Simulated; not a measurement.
The system is YSi.

```
Y Si
1.0
     2.14330   -5.28377    0.00000
     2.14330    5.28377    0.00000
     0.00000    0.00000    3.83365
Y Si
2 2
Direct
  0.85937 0.14063 0.25000
  0.14063 0.85937 0.75000
  0.57552 0.42448 0.25000
  0.42448 0.57552 0.75000
```

The cell is a database's computed one.

Program: an electronic-structure code. Alike in all runs: potentials or basis built-in PAW; cell as given; smearing fermi-dirac 0.05 eV. Hardware: 2 threads of Intel(R) Xeon(R) Processor @ 2.50GHz (Skylake/Cascade Lake) (shared host).

Task: Order these runs on this cell by their wall time, lowest first.
A. task band structure; level PBE; spin SOC, no magnetisation; k mesh 7 × 7 × 7; cutoff (eV) 420; points for each segment of the path 14
B. task single point; level PBE; spin off; k mesh 9 × 9 × 10; cutoff (eV) 420
C. task single point; level PBE; spin off; k mesh 7 × 7 × 7; cutoff (eV) 250
D. task band structure; level r2SCAN; spin off; k mesh 7 × 7 × 7; cutoff (eV) 500; points for each segment of the path 14

Result: C (4.9 s), B (14 s), D (45 s), A (120 s).

Caveats: the cutoff lies under the one recommended for these potentials (some runs).
